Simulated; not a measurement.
A relaxation computed with an electronic-structure code, from input to last step.

```yaml
crystal:
  lattice:
    - [5.0895, 2.938424195, 3.8913333333]
    - [-5.0895, 2.938424195, 3.8913333333]
    - [0.0, -5.8768483901, 3.8913333333]
  atoms:
    - { symbol: Te, position: [0.29112, 0.29112, 0.29112] }
    - { symbol: Te, position: [0.70888, 0.70888, 0.70888] }
    - { symbol: Te, position: [0.87742, 0.61856, 0.24499] }
    - { symbol: Te, position: [0.24499, 0.87742, 0.61856] }
    - { symbol: Te, position: [0.61856, 0.24499, 0.87742] }
    - { symbol: Te, position: [0.12258, 0.38144, 0.75501] }
    - { symbol: Te, position: [0.75501, 0.12258, 0.38144] }
    - { symbol: Te, position: [0.38144, 0.75501, 0.12258] }
    - { symbol: Mo, position: [0.95521, 0.25991, 0.08152] }
    - { symbol: Mo, position: [0.08152, 0.95521, 0.25991] }
    - { symbol: Mo, position: [0.25991, 0.08152, 0.95521] }
    - { symbol: Mo, position: [0.04479, 0.74009, 0.91848] }
    - { symbol: Mo, position: [0.91848, 0.04479, 0.74009] }
    - { symbol: Mo, position: [0.74009, 0.91848, 0.04479] }
basis:
  ecutwfc: 420
kpoints:
  mp_grid: { grid: [6, 6, 6] }
hamiltonian:
  xc: pbe
scf:
  occupations: { method: gaussian, width: 0.01 }
output:
  forces: true
  stress: true
  eigenvalues: true
  write_density: true
  write_potential: true
  elf: true
  volumetric_format: npy
relax:
  adjacent_minimum: "off"
  f_tol: 0.005
  max_steps: 80
  cell: { stress_tol: 0.05 }
```

```bash
dft run input.yaml --threads 4 --pin off --max-ram 10240MiB --backend cpu --events-out ev --progress --plain --runs-dir out
```

Theory: DFT PBE, scalar-relativistic, plane waves, PAW.

Of 7 frames 7 are shown, positions in Å and forces in eV/Å; the SCF threshold varies from step to step. Steps run on the plane waves of an earlier cell, with a Pulay correction in the pressure. The basis is chosen afresh for the last frame, the zero of the energies, and at times for earlier ones too; energy and pressure step there, also at an unchanged geometry. The mark taken_back stands on steps that the optimiser undid.

```xyz
14
Lattice="5.0895 2.9384 3.8913 -5.0895 2.9384 3.8913 0.0000 -5.8768 3.8913" Properties=species:S:1:pos:R:3:forces:R:3 pbc="T T T" step=1 free_energy_over_end_meV_per_atom=11.39 pressure_GPa=2.79
Te    0.0000    0.0000    3.3985    0.0000    0.0000    0.2546
Te    0.0000    0.0000    8.2755    0.0000    0.0000   -0.2546
Te    1.3175    2.9561    6.7747    0.0044   -0.1745    0.0258
Te   -3.2188   -0.3371    6.7747    0.1489    0.0910    0.0258
Te    1.9013   -2.6190    6.7747   -0.1533    0.0835    0.0258
Te   -1.3175   -2.9561    4.8993   -0.0044    0.1745   -0.0258
Te    3.2188    0.3371    4.8993   -0.1489   -0.0910   -0.0258
Te   -1.9013    2.6190    4.8993    0.1533   -0.0835   -0.0258
Mo    3.5387    3.0915    5.0457    0.1713    0.0321   -0.1014
Mo   -4.4466    1.5189    5.0457   -0.1134    0.1323   -0.1014
Mo    0.9079   -4.6104    5.0457   -0.0579   -0.1644   -0.1014
Mo   -3.5387   -3.0915    6.6283   -0.1713   -0.0321    0.1014
Mo    4.4466   -1.5189    6.6283    0.1134   -0.1323    0.1014
Mo   -0.9079    4.6104    6.6283    0.0579    0.1644    0.1014
14
Lattice="5.3126 3.0672 4.0744 -5.3126 3.0672 4.0744 0.0000 -6.1344 4.0744" Properties=species:S:1:pos:R:3:forces:R:3 pbc="T T T" step=2 free_energy_over_end_meV_per_atom=17.71 pressure_GPa=-3.23 taken_back
Te    0.0000    0.0000    3.4441    0.0000    0.0000   -0.3621
Te    0.0000    0.0000    8.7790    0.0000    0.0000    0.3621
Te    1.4391    3.2073    7.1042   -0.0691    0.1561   -0.0574
Te   -3.4972   -0.3574    7.1042   -0.1006   -0.1379   -0.0574
Te    2.0581   -2.8500    7.1042    0.1697   -0.0182   -0.0574
Te   -1.4391   -3.2073    5.1190    0.0691   -0.1561    0.0574
Te    3.4972    0.3574    5.1190    0.1006    0.1379    0.0574
Te   -2.0581    2.8500    5.1190   -0.1697    0.0182    0.0574
Mo    3.7534    3.1867    5.2300    0.1408   -0.1630   -0.1390
Mo   -4.6365    1.6572    5.2300    0.0708    0.2035   -0.1390
Mo    0.8831   -4.8439    5.2300   -0.2116   -0.0404   -0.1390
Mo   -3.7534   -3.1867    6.9932   -0.1408    0.1630    0.1390
Mo    4.6365   -1.6572    6.9932   -0.0708   -0.2035    0.1390
Mo   -0.8831    4.8439    6.9932    0.2116    0.0404    0.1390
14
Lattice="5.1818 2.9917 3.9804 -5.1818 2.9917 3.9804 0.0000 -5.9835 3.9804" Properties=species:S:1:pos:R:3:forces:R:3 pbc="T T T" step=3 free_energy_over_end_meV_per_atom=0.47 pressure_GPa=-0.22
Te    0.0000    0.0000    3.4155    0.0000    0.0000   -0.0290
Te    0.0000    0.0000    8.5258    0.0000    0.0000    0.0290
Te    1.3651    3.0527    6.9288   -0.0098   -0.0005   -0.0189
Te   -3.3263   -0.3441    6.9288    0.0053   -0.0082   -0.0189
Te    1.9612   -2.7086    6.9288    0.0045    0.0087   -0.0189
Te   -1.3651   -3.0527    5.0125    0.0098    0.0005    0.0189
Te    3.3263    0.3441    5.0125   -0.0053    0.0082    0.0189
Te   -1.9612    2.7086    5.0125   -0.0045   -0.0087    0.0189
Mo    3.6321    3.1299    5.1270    0.0435   -0.0508   -0.0503
Mo   -4.5267    1.5805    5.1270    0.0223    0.0631   -0.0503
Mo    0.8945   -4.7105    5.1270   -0.0658   -0.0122   -0.0503
Mo   -3.6321   -3.1299    6.8143   -0.0435    0.0508    0.0503
Mo    4.5267   -1.5805    6.8143   -0.0223   -0.0631    0.0503
Mo   -0.8945    4.7105    6.8143    0.0658    0.0122    0.0503
14
Lattice="5.1778 2.9894 3.9849 -5.1778 2.9894 3.9849 0.0000 -5.9788 3.9849" Properties=species:S:1:pos:R:3:forces:R:3 pbc="T T T" step=4 free_energy_over_end_meV_per_atom=0.44 pressure_GPa=0.18
Te    0.0000    0.0000    3.4082    0.0000    0.0000   -0.0009
Te    0.0000    0.0000    8.5463    0.0000    0.0000    0.0009
Te    1.3699    3.0497    6.9309   -0.0095   -0.0109   -0.0082
Te   -3.3261   -0.3385    6.9309    0.0141   -0.0028   -0.0082
Te    1.9562   -2.7112    6.9309   -0.0047    0.0136   -0.0082
Te   -1.3699   -3.0497    5.0237    0.0095    0.0109    0.0082
Te    3.3261    0.3385    5.0237   -0.0141    0.0028    0.0082
Te   -1.9562    2.7112    5.0237    0.0047   -0.0136    0.0082
Mo    3.6334    3.1227    5.1211   -0.0851   -0.0233    0.0780
Mo   -4.5210    1.5852    5.1211    0.0627   -0.0621    0.0780
Mo    0.8876   -4.7079    5.1211    0.0224    0.0854    0.0780
Mo   -3.6334   -3.1227    6.8335    0.0851    0.0233   -0.0780
Mo    4.5210   -1.5852    6.8335   -0.0627    0.0621   -0.0780
Mo   -0.8876    4.7079    6.8335   -0.0224   -0.0854   -0.0780
14
Lattice="5.1702 2.9850 3.9960 -5.1702 2.9850 3.9960 0.0000 -5.9700 3.9960" Properties=species:S:1:pos:R:3:forces:R:3 pbc="T T T" step=5 free_energy_over_end_meV_per_atom=0.29 pressure_GPa=-0.05
Te    0.0000    0.0000    3.4119    0.0000    0.0000   -0.0188
Te    0.0000    0.0000    8.5761    0.0000    0.0000    0.0188
Te    1.3678    3.0408    6.9523    0.0017    0.0107    0.0203
Te   -3.3173   -0.3358    6.9523   -0.0101   -0.0039    0.0203
Te    1.9495   -2.7050    6.9523    0.0084   -0.0068    0.0203
Te   -1.3678   -3.0408    5.0357   -0.0017   -0.0107   -0.0203
Te    3.3173    0.3358    5.0357    0.0101    0.0039   -0.0203
Te   -1.9495    2.7050    5.0357   -0.0084    0.0068   -0.0203
Mo    3.6220    3.1149    5.1381    0.0022    0.0169   -0.0152
Mo   -4.5086    1.5793    5.1381   -0.0158   -0.0065   -0.0152
Mo    0.8866   -4.6942    5.1381    0.0135   -0.0104   -0.0152
Mo   -3.6220   -3.1149    6.8500   -0.0022   -0.0169    0.0152
Mo    4.5086   -1.5793    6.8500    0.0158    0.0065    0.0152
Mo   -0.8866    4.6942    6.8500   -0.0135    0.0104    0.0152
14
Lattice="5.1711 2.9855 3.9943 -5.1711 2.9855 3.9943 0.0000 -5.9710 3.9943" Properties=species:S:1:pos:R:3:forces:R:3 pbc="T T T" step=6 free_energy_over_end_meV_per_atom=0.27 pressure_GPa=0.00
Te    0.0000    0.0000    3.4102    0.0000    0.0000   -0.0001
Te    0.0000    0.0000    8.5728    0.0000    0.0000    0.0001
Te    1.3685    3.0420    6.9521    0.0004    0.0009    0.0007
Te   -3.3187   -0.3358    6.9521   -0.0010   -0.0001    0.0007
Te    1.9502   -2.7062    6.9521    0.0006   -0.0008    0.0007
Te   -1.3685   -3.0420    5.0309   -0.0004   -0.0009   -0.0007
Te    3.3187    0.3358    5.0309    0.0010    0.0001   -0.0007
Te   -1.9502    2.7062    5.0309   -0.0006    0.0008   -0.0007
Mo    3.6231    3.1167    5.1360   -0.0043   -0.0011   -0.0020
Mo   -4.5107    1.5793    5.1360    0.0031   -0.0032   -0.0020
Mo    0.8876   -4.6960    5.1360    0.0012    0.0043   -0.0020
Mo   -3.6231   -3.1167    6.8469    0.0043    0.0011    0.0020
Mo    4.5107   -1.5793    6.8469   -0.0031    0.0032    0.0020
Mo   -0.8876    4.6960    6.8469   -0.0012   -0.0043    0.0020
14
Lattice="5.1711 2.9855 3.9943 -5.1711 2.9855 3.9943 0.0000 -5.9710 3.9943" Properties=species:S:1:pos:R:3:forces:R:3 pbc="T T T" step=7 free_energy_over_end_meV_per_atom=0.00 pressure_GPa=0.00
Te    0.0000    0.0000    3.4102    0.0000    0.0000   -0.0002
Te    0.0000    0.0000    8.5728    0.0000    0.0000    0.0002
Te    1.3685    3.0420    6.9521    0.0003    0.0010    0.0007
Te   -3.3187   -0.3358    6.9521   -0.0010   -0.0002    0.0007
Te    1.9502   -2.7062    6.9521    0.0007   -0.0008    0.0007
Te   -1.3685   -3.0420    5.0309   -0.0003   -0.0010   -0.0007
Te    3.3187    0.3358    5.0309    0.0010    0.0002   -0.0007
Te   -1.9502    2.7062    5.0309   -0.0007    0.0008   -0.0007
Mo    3.6231    3.1167    5.1360   -0.0042   -0.0011   -0.0021
Mo   -4.5107    1.5793    5.1360    0.0030   -0.0031   -0.0021
Mo    0.8876   -4.6960    5.1360    0.0012    0.0042   -0.0021
Mo   -3.6231   -3.1167    6.8469    0.0042    0.0011    0.0021
Mo    4.5107   -1.5793    6.8469   -0.0030    0.0031    0.0021
Mo   -0.8876    4.6960    6.8469   -0.0012   -0.0042    0.0021
```

The run took 8.2 min on 4 threads of Arm Neoverse N1 (shared host), peak memory 2 GiB.